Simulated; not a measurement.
## BiSe: equation of state with PBE

The system is BiSe, a slab with vacuum.

```
Bi Se
1.0
     2.98403   -2.97372    0.00000
     2.98403    2.97372    0.00000
    -2.96259    0.00000   12.55992
Bi Se
2 2
Cartesian
  1.5318 0.0000 10.8494
  1.4737 0.0000 1.7105
  4.5095 0.0000 1.2896
  -1.5040 0.0000 11.2703
```

```yaml
Program: an electronic-structure code
Task: equation of state
Functional: PBE
Potentials_or_basis: built-in PAW
Cutoff: 420 eV
Density_cutoff: 1680 eV
k_mesh: 7 × 7 × 3
Occupations: fermi-dirac, width 0.05 eV
Spin: no spin polarisation
```

```yaml
Equilibrium_volume: 55.42 Å³/atom
Bulk_modulus_at_fixed_shape_and_positions: 27 GPa
Pressure_derivative_of_the_bulk_modulus: 4.4
```

Energy against volume, from the lowest point:
| volume (Å³/atom) | energy (meV/atom) |
| --- | --- |
| 52.383 | 15.34 |
| 53.497 | 5.84 |
| 54.612 | 0.89 |
| 55.726 | 0.00 |
| 56.841 | 2.76 |
| 57.955 | 8.79 |
| 59.070 | 17.75 |

All runs of the series together: 2.8 min on 2 threads of Intel(R) Xeon(R) Processor @ 2.50GHz (Skylake/Cascade Lake), on a shared host.

Caveat: the cell was scaled at fixed shape and fractional positions, which overstates the stiffness of a crystal with free parameters, most of all of layers and chains.
